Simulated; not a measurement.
Set up this calculation, as the native input.

```yaml
Task: band structure
Functional: PBE
Potentials_or_basis: built-in PAW
Cutoff: "420 eV (not typed: the program's choice for these potentials)"
k_mesh: 11 × 11 × 6
Occupations: fermi-dirac, width 0.05 eV
Spin: collinear spin, ferromagnetic start
Starting_moments: "[1.0, 0.0, 0.0] μB"
Path: "[[\"G\", \"Y\", \"F\", \"L\", \"I\"], [\"I1\", \"Z\", \"F1\"], [\"Y\", \"X1\"], [\"X\", \"G\", \"N\"], [\"M\", \"G\"]]"
Points_for_each_segment_of_the_path: 14
```

NiO2:

```
Ni O
1.0
     2.43770   -1.40705    0.00000
     2.43770    1.40705    0.00000
    -1.60732    0.00000    4.52531
Ni O
1 2
Direct
  0.00000 0.00000 0.00000
  0.26200 0.26200 0.76900
  0.73800 0.73800 0.23100
```

These files were run (other wordings do the same):

input.yaml

```yaml
crystal:
  lattice:
    - [2.4377, -1.40705, 0.0]
    - [2.4377, 1.40705, 0.0]
    - [-1.6073222799, 0.0, 4.5253057372]
  atoms:
    - { symbol: Ni, position: [0.0, 0.0, 0.0], spin: 1.0 }
    - { symbol: O, position: [0.262, 0.262, 0.769] }
    - { symbol: O, position: [0.738, 0.738, 0.231] }
hamiltonian:
  xc: pbe
  pseudopotentials: { kind: paw }
magnetization:
  spin_polarized: true
kpoints:
  mp_grid: { grid: [11, 11, 6] }
  band_path:
    path:
      - [[0.0, 0.0, 0.0], [0.5, 0.5, -1.0], [0.433741406, 0.433741406, -1.1266316387], [0.5, 0.5, -0.5], [0.6880736694, 0.3119263306, -0.5]]
      - [[0.3119263306, -0.3119263306, 0.5], [0.0, 0.0, 0.5], [0.566258594, 0.566258594, 0.1266316387]]
      - [[0.5, 0.5, -1.0], [0.6232691444, 0.3767308556, -1.0]]
      - [[0.3767308556, -0.3767308556, 0.0], [0.0, 0.0, 0.0], [0.5, 0.0, -0.5]]
      - [[0.5, 0.0, 0.0], [0.0, 0.0, 0.0]]
    npoints: 14
scf:
  occupations: { method: fermi_dirac, width: 0.05 }
  n_extra_bands: 7
output:
  forces: true
  stress: true
  eigenvalues: true
  fatbands: false
```

Potentials or basis: built-in PAW.

The run is started by

```console
$ dft run input.yaml --threads 2 --pin off --max-ram 5632MiB --backend cpu --events-out ev --progress --plain --runs-dir out
```

Results of the run:

| Quantity | Value |
| --- | --- |
| Pressure | -10.0 GPa |
| Largest force | 1.766 eV/Å |
| Band gap on the k mesh | 0.75 eV, indirect (least direct gap 0.89 eV) |
| Band gap along the path | 0.76 eV, indirect (least direct gap 0.85 eV) |
| Net moment | 0.00 μB per cell |
| Absolute moment | 0.00 μB per cell |

Caveat: the pressure holds a Pulay correction of +0.9 GPa for the finite cutoff; forces of over 1 eV/Å show positions far from the minimum, so gaps and moduli don't describe the material at rest; the starting moments weren't kept.

Wall time 31 s on 2 threads of Intel(R) Xeon(R) Processor @ 2.50GHz (Skylake/Cascade Lake), with other jobs on the host, peak memory 0.51 GiB.
